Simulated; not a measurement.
**LiHO: where the heat goes in a short trajectory**

These are results of DFT PBEsol, scalar-relativistic, plane waves, PAW, not measurements. Cutoff 420 eV, shifted (0.5, 0.5, 0.5 steps) 2×2×2 k-points, Fermi–Dirac smearing of 0.1 eV. The mesh is coarse. No spin polarisation.

18 atoms start on the lattice sites below (V = 162.4 Å³, 1.04 times the source cell's; static pressure -1.44 GPa, largest force component 0.24 eV/Å) with velocities drawn for 1200 K; Langevin thermostat aiming at the same temperature, at which the real crystal may have melted, fixed cell, 85 steps of 0.25 fs.

```xyz
18
Lattice="0.0000 5.0007 0.0000 4.3358 -2.5004 -2.4964 -4.3358 0.0000 -4.9928" Properties=species:S:1:pos:R:3 pbc="T T T"
Li    2.1679    0.0000   -2.7511
Li   -2.1679    2.5004   -5.2476
Li   -2.1679    0.0000   -2.7511
Li   -2.1679    0.0000   -5.2476
Li   -2.1679    2.5004   -2.7511
Li    2.1679    2.5004   -2.7511
H     0.3315    3.7506   -1.5370
H     0.3315   -1.2502   -6.5298
H     0.3315    1.2502   -4.0334
H    -0.3315    1.2502   -6.5298
H    -0.3315    3.7506   -4.0334
H    -0.3315    1.2502   -1.5370
O     1.3069    3.7506   -1.5092
O    -3.0289    1.2502   -4.0057
O     1.3069    1.2502   -4.0057
O    -1.3069    1.2502   -6.5021
O    -1.3069    3.7506   -4.0057
O    -1.3069    1.2502   -1.5092
```

```csv
t (fs),T (K),kinetic energy (meV/atom),potential energy over the first frame (meV/atom),P with the kinetic part (GPa)
0.0,1133,146.5,0.0,0.30
1.5,863,111.6,12.8,-0.64
3.0,1041,134.6,15.1,-0.26
4.5,1142,147.6,16.4,0.12
6.0,1074,138.8,37.2,0.78
7.5,984,127.2,48.9,0.11
9.0,982,126.9,64.5,-0.64
10.5,741,95.8,86.6,-0.80
12.0,727,94.0,95.8,0.63
13.5,752,97.2,90.5,1.62
15.0,830,107.3,95.5,0.90
16.5,628,81.2,106.0,-0.14
18.0,550,71.1,98.1,-0.09
19.5,583,75.4,103.6,0.71
21.0,599,77.4,99.9,0.67
```

T counts 3N degrees of freedom. Means over every step of the second half, not only the rows shown: T = 667 K, kinetic energy 86.3 meV/atom, potential energy 98.0 meV/atom, P = 0.54 GPa.

Q: Does the potential energy follow equipartition for harmonic vibrations?

A: In a harmonic crystal each vibration holds as much potential as kinetic energy on average; T is counted on all 3N degrees of freedom here, and the thermostat also drives the centre of mass, which has no potential energy, so the share is (N − 1)/N of the kinetic energy, 81.5 meV/atom. The run has 98.0, a ratio of 1.20. That is near one, as for a crystal vibrating about its sites. So short a run gives a rough mean. T is still well under the temperature that the thermostat aims for.

Q: Split the rise of pressure into the kinetic part and the rest. Can a thermal Grüneisen parameter be estimated?

A: The program counts the kinetic part as N k_B T/V = 1.02 GPa. The pressure lies 1.98 GPa over the static one in all, so the forces add 0.95 GPa. For a harmonic mode with ω ∝ V^(−γ) and an amplitude that scales with the cell, the forces add (2γ − 2/3)U/V, which needs no equipartition; when U equals the kinetic energy K, this and the kinetic part 2K/(3V) sum to the Mie–Grüneisen γE_th/V. With U = N × 98.0 meV, γ = 1/3 + V ΔP_forces/(2U) = 0.61, for harmonic vibrations a mean over the modes weighted by their potential energy, for uniform scaling of the cell (in a layered or otherwise anisotropic crystal this differs from γ under hydrostatic pressure). Most solids fall between 1 and 3, and tetrahedral, framework and layered ones often lower; anharmonic motion and pressure swings in a cell of 18 atoms make this value uncertain by tenths or more.

Wall time of the runs with 18 atoms in the input: PBEsol single point, 2 s; PBEsol dynamics run, 1.7 min. They ran on 4 threads (processor not recorded). Launch command: `dft run input.yaml --threads 4 --pin off --max-ram 5120MiB --backend cpu --events-out ev --progress --plain --runs-dir out`. The times give a sense of scale, and aren't a controlled comparison. The program was a development build.
